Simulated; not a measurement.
## Run times of several calculations on SiO₂

Cell: 18 atoms, space group R-3, a = 7.592 Å, b = 7.592 Å, c = 7.592 Å, α = 110.71°, β = 110.71°, γ = 110.71°.

All runs are DFT with the program on 1 thread of Intel Xeon 6975P-C (Granite Rapids) (x86_64; 16 cores open to the job, memory cap 2.5 GiB, no GPU), a shared host.

Problem. Rank the runs by wall time, shortest first.
A. relaxation of the ions, PBE, 420 eV, 4×4×4 k-points, smearing 0.02 eV
B. single point at relaxed positions, PBE, 300 eV, 4×4×4 k-points, smearing 0.02 eV
C. single point, PBE, 420 eV, 4×4×4 k-points, smearing 0.02 eV
D. single point at relaxed positions, r2SCAN, 500 eV, 4×4×4 k-points, smearing 0.02 eV

Solution. B (8.4 s, 0.54 GiB), C (13 s, 0.67 GiB), D (26 s, 1.6 GiB), A (40 s, 0.69 GiB).
